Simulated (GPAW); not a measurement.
The system is MnIr.

```
Ir Mn
1.0
     1.32460    0.76476    4.23986
    -1.32460    0.76476    4.23986
     0.00000   -1.52951    4.23986
Ir Mn
1 1
Direct
  0.00000 0.00000 0.00000
  0.50000 0.50000 0.50000
```

The cell comes from a database or a generator and needn't be the stable form of this composition.

Base run:

| Quantity | Value |
| --- | --- |
| Program | GPAW 26.7.0 |
| Functional | PBEsol |
| Potentials or basis | PAW data sets generated in the run's folder for this functional |
| Cutoff | 600 eV |
| Basis | pw |
| k mesh | 8 × 8 × 8 |
| Occupations | fermi-dirac, width 0.05 eV |
| Spin | collinear spin, ferromagnetic start |
| Starting moments | [0.6, 4.0] μB |

Its results: pressure -8.2 GPa; net moment 1.19 μB per cell; site moments Ir -0.03; Mn +1.17 μB.

Task: The run is repeated on the same cell with these changes: functional from PBEsol to LDA; potentials or basis from PAW data sets generated in the run's folder for this functional to the program's PAW data sets (release 1.2.1) made for this functional. What comes out?

Result: Pressure -16.8 GPa; net moment 1.02 μB per cell; site moments Ir -0.01; Mn +0.99 μB.

Caveats: the moment fell far below its start of 4 μB, so a state of higher moment may lie lower in energy.

Not every run made on this cell is shown here.

Wall time of the runs with 2 atoms in the input: LDA band structure, 2.3 min; PBEsol band structure, 2.6 min. They ran on one thread of AMD EPYC 9R45 (Zen 5). Each time covers all that its run computed. The hosts were shared with other jobs, which can slow a run.
